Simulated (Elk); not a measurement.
An Elk run on YbPd with settings drawn from a wide range, so not all are converged; totals and levels move with the basis, and no second program has checked them. Method: Elk 11.2.3 with local patches, DFT, LDA (Perdew-Zunger), all-electron APW+lo, Dirac cores, scalar-relativistic bands. Elk's input is in atomic units.

Command: `OMP_NUM_THREADS=1 elk` The run took 62 s on 1 thread of Arm Neoverse V2, on a shared host, peak memory 0.07 GiB.

```
tasks
  0
  110
  115

xctype
  2

rgkmax
  7.5

gmaxvr
  10

lmaxapw
  8

lmaxo
  8

lmaxi
  4

nrmtscf
  2

nempty
  4

epspot
  1e-07

epsengy
  1e-05

maxscl
  100

swidth
  0.008

stype
  3

lradstp
  2

mixtype
  3

hmaxvr
  6

tforce
  .true.

autolinengy
  .true.

sppath
  './'

avec
  6.42584967385 0.00000000000 0.00000000000
  0.00000000000 6.42584967385 0.00000000000
  0.00000000000 0.00000000000 6.42584967385

atoms
  2
  'Yb.in'
  1
  0.500000000000 0.500000000000 0.500000000000   0.000 0.000 0.000
  'Pd.in'
  1
  0.000000000000 0.000000000000 0.000000000000   0.000 0.000 0.000

ngridk
  10 10 10
```

Muffin-tin radii in the species files: Yb 2.56, Pd 2.38 bohr.

The cell comes from COD entry 1523885, which wasn't checked; take it as a given geometry. The listed cell was then made from it by scaling, straining or moving an atom.

Spin polarisation is left out, and whether a magnetic state lies lower isn't shown here. Semilocal functionals without U also describe localised f shells poorly.

No spin–orbit coupling, which matters for the heavy atoms here.

INFO.OUT:

```
┌─────────────────────────┐
│ Elk code version 11.2.3 │
└─────────────────────────┘

All units are atomic (Hartree, Bohr, etc.)

┌─────────────────────────────────────────────────┐
│ Ground-state run starting from atomic densities │
└─────────────────────────────────────────────────┘

Lattice vectors :
   6.425849674       0.000000000       0.000000000
   0.000000000       6.425849674       0.000000000
   0.000000000       0.000000000       6.425849674

Reciprocal lattice vectors :
  0.9777983654       0.000000000       0.000000000
   0.000000000      0.9777983654       0.000000000
   0.000000000       0.000000000      0.9777983654

Unit cell volume      :    265.3332547
Brillouin zone volume :   0.9348628904

Muffin-tin inner radius fraction :   0.1000000000E-01

Nuclei treated as point charges

Species : 1 (Yb)
 parameters loaded from : Yb.in
 name : ytterbium
 nuclear charge    :   -70.00000000
 electronic charge :    70.00000000
 atomic mass :    315432.6237
 muffin-tin radius :    2.560000000
 number of radial points in muffin-tin :   1399
 inner part over the whole radius :   0.9928425950E-02
 number on inner part of muffin-tin    :   1017
 approximate nuclear radius :   0.9904787079E-04
 number of mesh points to nuclear radius :    558
 atomic positions (lattice), magnetic fields (Cartesian) :
  1 :   0.00000000  0.00000000  0.00000000    0.00000000  0.00000000  0.00000000

Species : 2 (Pd)
 parameters loaded from : Pd.in
 name : palladium
 nuclear charge    :   -46.00000000
 electronic charge :    46.00000000
 atomic mass :    193991.7927
 muffin-tin radius :    2.380000000
 number of radial points in muffin-tin :    999
 inner part over the whole radius :   0.9821383027E-02
 number on inner part of muffin-tin    :    721
 approximate nuclear radius :   0.8586907259E-04
 number of mesh points to nuclear radius :    384
 atomic positions (lattice), magnetic fields (Cartesian) :
  1 :   0.50000000  0.50000000  0.50000000    0.00000000  0.00000000  0.00000000

Total number of atoms per unit cell :    2
Total muffin-tin volume :    126.7464581
 ratio of muffin-tin to unit cell volume :   0.4776877978

Spin treatment :
 spin-unpolarised

Number of Bravais lattice symmetries :   48
Number of crystal symmetries         :   48
Crystal has inversion symmetry
Real symmetric eigensolver will be used

k-point grid :     10    10    10
k-point offset :    0.000000000       0.000000000       0.000000000
k-point set is reduced with full crystal symmetry group
Total number of k-points :       56

Muffin-tin radius times maximum |G+k| :    7.500000000
 using average radius
Maximum |G+k| for APW functions       :    3.036437247
Maximum (1/2)|G+k|²                   :    4.609975577
Maximum |G| for potential and density :    10.00000000
Constant for pseudocharge density :    6
 order of it for each species :   13  13
 order of it for pair densities of each species (exact exchange by exxq0 0: 15) :   12  10
Radial integration step length :    2

G-vector grid sizes :     21    21    21
Number of G-vectors :     4457

Maximum angular momentum used for
 APW functions            :    8
 outer part of muffin-tin :    8
 inner part of muffin-tin :    4

Total nuclear charge    :   -116.0000000
Total core charge       :    74.00000000
Total valence charge    :    42.00000000
Total excess charge     :    0.000000000
Total electronic charge :    116.0000000

Effective Wigner radius, rₛ :   0.8173631021

Number of empty states         :      8
Total number of valence states :     30
Total number of core states    :     74

Third-order local-orbitals added for an l without core states : T
Total number of local-orbitals :     52

Exchange-correlation functional :      2     0     0
 Perdew-Zunger/Ceperley-Alder, Phys. Rev. B 23, 5048 (1981)
 gradient requirement :    0
 local density approximation (LDA)

Smearing type :    3
 Fermi-Dirac
Smearing width :   0.8000000000E-02
Effective electronic temperature (K) :    2526.200198

Mixing type :    3
 Broyden mixing, J. Phys. A: Math. Gen. 17, L317 (1984)

Kohn-Sham potential initialised from atomic data

┌──────────────────────────────┐
│ Self-consistent loop started │
└──────────────────────────────┘

┌─────────────────┐
│ Loop number : 1 │
└─────────────────┘

Energies :
 Fermi                       :     0.27769140283031
 sum of occupied eigenvalues :     -11610.889632217
 electron kinetic            :      20814.283210196
 core electron kinetic       :      20268.393128180
 Coulomb                     :     -39500.518625251
 Coulomb potential           :     -32033.181656491
 nuclear-nuclear             :     -1950.7884636428
 electron-nuclear            :     -43111.718478980
 Hartree                     :      5561.9883173716
 Madelung                    :     -23483.927797005
 xc potential                :     -391.99118592218
 exchange                    :     -409.02372428623
 correlation                 :     -11.422641087617
 electron entropic           :    -0.57463042600894E-01
 total energy                :     -19106.739243471

Difference between fixed linearisation and Fermi energies (dlefe) :  -0.8223235755E-01

Density of states at Fermi energy :    278.2935502
 (states/Hartree/unit cell)

Estimated indirect band gap :   0.9565862675E-03
 from k-point 34 to k-point 47
Estimated direct band gap   :   0.6275721049E-02
 at k-point 4

Charges :
 core                        :    74.00000000
 valence                     :    42.00000000
 interstitial                :    5.000914222
 muffin-tins (core leakage)
  species : 1 (Yb)
   atom 1                    :    66.62969139     (  0.6691514969E-05)
  species : 2 (Pd)
   atom 1                    :    44.36939438     ( -0.7496132213E-06)
 total in muffin-tins        :    110.9990858
 total calculated charge     :    116.0001592
 total charge                :    116.0000000
 error                       :   0.1592405993E-03

┌─────────────────┐
│ Loop number : 2 │
└─────────────────┘

Energies :
 Fermi                       :     0.26427107930464
 sum of occupied eigenvalues :     -11612.367267293
 electron kinetic            :      20832.848214527
 core electron kinetic       :      20270.883246946
 Coulomb                     :     -39516.875334392
 Coulomb potential           :     -32011.225962700
 nuclear-nuclear             :     -1950.7884636428
 electron-nuclear            :     -43166.223428161
 Hartree                     :      5600.1365574117
 Madelung                    :     -23511.262353042
 xc potential                :     -433.98951912057
 exchange                    :     -410.01986849045
 correlation                 :     -11.444373933222
 electron entropic           :    -0.49339827658916E-01
 total energy                :     -19105.540702116

Difference between fixed linearisation and Fermi energies (dlefe) :  -0.7609558038E-01

Density of states at Fermi energy :    227.7578243
 (states/Hartree/unit cell)

Estimated indirect band gap :   0.2585155616E-02
 from k-point 10 to k-point 48
Estimated direct band gap   :   0.9084317834E-02
 at k-point 34

Charges :
 core                        :    74.00000000
 valence                     :    42.00000000
 interstitial                :    4.766715419
 muffin-tins (core leakage)
  species : 1 (Yb)
   atom 1                    :    67.07258607     (  0.6547209225E-05)
  species : 2 (Pd)
   atom 1                    :    44.16069851     ( -0.7497035632E-06)
 total in muffin-tins        :    111.2332846
 total calculated charge     :    116.0001540
 total charge                :    116.0000000
 error                       :   0.1540374190E-03

RMS change in Kohn-Sham potential (target) :   0.9025857697     (  0.1000000000E-06)
Absolute change in total energy (target)   :    1.198541355     (  0.1000000000E-04)

[... loops left out ...]

┌──────────────────┐
│ Loop number : 22 │
└──────────────────┘

Energies :
 Fermi                       :     0.30894397358842
 sum of occupied eigenvalues :     -11610.498139411
 electron kinetic            :      20889.090977580
 core electron kinetic       :      20269.355542067
 Coulomb                     :     -39573.375830278
 Coulomb potential           :     -31935.199666226
 nuclear-nuclear             :     -1950.7884636428
 electron-nuclear            :     -43355.496995490
 Hartree                     :      5732.9096288545
 Madelung                    :     -23605.775997165
 xc potential                :     -564.38945076580
 exchange                    :     -413.84657767576
 correlation                 :     -11.536419780871
 electron entropic           :    -0.17981961045781E-01
 total energy                :     -19109.685832116

Difference between fixed linearisation and Fermi energies (dlefe) :  -0.6923033101E-01

Density of states at Fermi energy :    65.98369728
 (states/Hartree/unit cell)

Estimated indirect band gap :   0.3390154286E-02
 from k-point 49 to k-point 51
Estimated direct band gap   :   0.1298764266E-01
 at k-point 54

Charges :
 core                        :    74.00000000
 valence                     :    42.00000000
 interstitial                :    3.407335698
 muffin-tins (core leakage)
  species : 1 (Yb)
   atom 1                    :    68.02760839     (  0.5830229199E-05)
  species : 2 (Pd)
   atom 1                    :    44.56505591     ( -0.7521805578E-06)
 total in muffin-tins        :    112.5926643
 total calculated charge     :    116.0001314
 total charge                :    116.0000000
 error                       :   0.1313518299E-03

RMS change in Kohn-Sham potential (target) :   0.2110645383E-07 (  0.1000000000E-06)
Absolute change in total energy (target)   :   0.6894773833E-05 (  0.1000000000E-04)

Convergence targets achieved

┌──────────────────┐
│ Loop number : 23 │
└──────────────────┘

Energies :
 Fermi                       :     0.30894396702166
 sum of occupied eigenvalues :     -11610.498139184
 electron kinetic            :      20889.090976927
 core electron kinetic       :      20269.355542242
 Coulomb                     :     -39573.375829811
 Coulomb potential           :     -31935.199666982
 nuclear-nuclear             :     -1950.7884636428
 electron-nuclear            :     -43355.496994002
 Hartree                     :      5732.9096278339
 Madelung                    :     -23605.775996320
 xc potential                :     -564.38944912911
 exchange                    :     -413.84657764575
 correlation                 :     -11.536419779634
 electron entropic           :    -0.17981962648173E-01
 total energy                :     -19109.685832271

Difference between fixed linearisation and Fermi energies (dlefe) :  -0.6923033039E-01

Density of states at Fermi energy :    65.98370431
 (states/Hartree/unit cell)

Estimated indirect band gap :   0.3390157107E-02
 from k-point 49 to k-point 51
Estimated direct band gap   :   0.1298764173E-01
 at k-point 54

Charges :
 core                        :    74.00000000
 valence                     :    42.00000000
 interstitial                :    3.407335783
 muffin-tins (core leakage)
  species : 1 (Yb)
   atom 1                    :    68.02760835     (  0.5830229895E-05)
  species : 2 (Pd)
   atom 1                    :    44.56505586     ( -0.7521806218E-06)
 total in muffin-tins        :    112.5926642
 total calculated charge     :    116.0001314
 total charge                :    116.0000000
 error                       :   0.1313518041E-03

┌──────────────────────────────┐
│ Self-consistent loop stopped │
└──────────────────────────────┘

Wrote STATE.OUT

Forces :
 species :    1 (Yb)
  atom :    1
   Hellmann-Feynman          :    -0.00000000    0.00000000    0.00000000
   IBS                       :     0.00000000    0.00000000    0.00000000
   total force               :     0.00000000    0.00000000    0.00000000
   total magnitude           :     0.00000000
 species :    2 (Pd)
  atom :    1
   Hellmann-Feynman          :     0.00000000    0.00000000    0.00000000
   IBS                       :    -0.00000000    0.00000000    0.00000000
   total force               :    -0.00000000    0.00000000    0.00000000
   total magnitude           :     0.00000000
```

Elk prints its gap estimates for metals too, where they mean nothing.
